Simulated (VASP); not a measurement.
Crystal: AlInSb2.

```xyz
4
Lattice="4.5062 0.0000 0.0000 0.0000 4.5062 0.0000 0.0000 0.0000 6.3488" Properties=species:S:1:pos:R:3 pbc="T T T"
Sb    2.2531    0.0000    4.8672
Sb    0.0000    2.2531    1.4816
In    2.2531    2.2531    3.1744
Al    0.0000    0.0000    0.0000
```

The cell comes from a database or a generator and needn't be the stable form of this composition.

- Program: VASP 6.6.1
- Task: relaxation of cell and atoms
- Functional: LAK
- Potentials or basis: VASP PAW PBE potentials, release 64 (Sb, In_d, Al)
- Cutoff: 600 eV
- k mesh: 6 × 6 × 4
- Occupations: gaussian, width 0.05 eV
- Spin: no spin polarisation

At the start: pressure 2.6 GPa; volume 32.23 Å³/atom.

How do energy, volume and symmetry change on relaxing?

Over 9 steps the energy falls by 13.8 meV/atom and the volume is 33.96 Å³/atom (+5.4 %); space group P-4m2 (No. 115, to 0.05 Å).

Step by step:
| step | energy change (eV) | largest force (eV/Å) | pressure (GPa) | volume (Å³) |
| --- | --- | --- | --- | --- |
| 1 | 0.0000 | 0.1137 | 2.62 | 128.92 |
| 2 | -0.0453 | 0.0168 | -0.99 | 138.98 |
| 3 | -0.0548 | 0.0418 | -0.03 | 135.87 |
| 4 | -0.0548 | 0.0430 | 0.02 | 135.73 |
| 5 | -0.0551 | 0.0245 | 0.02 | 135.71 |
| 6 | -0.0552 | 0.0147 | 0.03 | 135.70 |
| 7 | -0.0553 | 0.0050 | 0.03 | 135.68 |
| 8 | -0.0553 | 0.0032 | 0.03 | 135.68 |
| 9 | -0.0554 | 0.0024 | -0.02 | 135.83 |

Final structure:
```
Sb In Al
1.0
     4.57562    0.00000    0.00000
     0.00000    4.57562    0.00000
     0.00000    0.00000    6.48757
Sb In Al
2 1 1
Cartesian
  2.2878 4.5756 4.9821
  4.5756 2.2878 1.5055
  2.2878 2.2878 3.2438
  0.0000 0.0000 0.0000
```

Caveat: the PAW data sets were made with another functional, which shifts forces and pressure a little.

Time and hardware: the LAK cell relaxation behind this (4 atoms in its input) needed 17 min (wall time) on one MPI rank of Intel Xeon 6975P-C (Granite Rapids). Launch command: `mpirun -np 1 vasp_std > vasp.out`. The host was shared with other jobs.
